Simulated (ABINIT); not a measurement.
A run of ABINIT 10.8.3 (patched build) is set up as follows.

File run.abi:

```
# Pseudopotentials
pp_dirpath "./"
pseudos "Ru.GGA_PBE-JTH.xml, Si.GGA_PBE-JTH.xml"

# Structure
acell 3*1.0 Angstrom
rprim
     2.9161240700     0.0000000000     0.0000000000
     0.0000000000     2.9161240700     0.0000000000
     0.0000000000     0.0000000000     2.9161240700
ntypat 2
znucl 44 14
natom 2
typat 1 2
xred
     0.0000000000     0.0000000000     0.0000000000
     0.5000000000     0.5000000000     0.5000000000

# Plane-wave basis
ecut 18.0
pawecutdg 36.0

# k points
kptopt 1
ngkpt 9 9 9
nshiftk 1
shiftk 0.0 0.0 0.0

# Exchange and correlation
ixc -497498
usekden 1
pawxcdev 0

# Bands and occupations
nband 14
occopt 3
tsmear 0.05 eV

# SCF cycle
nstep 100
tolvrs 1.0e-7

# Output
iomode 3
prtwf 0
prtden 0
prteig 0
prtebands 0
enunit 1
```

Potentials or basis: JTH PAW PBE v2.0.

Launch:

```console
$ abinit run.abi > log 2>&1
```

**Question.** Predict the band gap on the k mesh.

**Answer.** None (metal or under the smearing width).

**Question.** Predict the pressure.

**Answer.** 0.5 GPa.

Caveat: the PAW data sets were made with another functional, which shifts forces and pressure a little.

The r2SCAN single point behind this (2 atoms in its input) took 2.2 min of wall time on one thread of Arm Neoverse V1. The host was shared, so the time is rough.
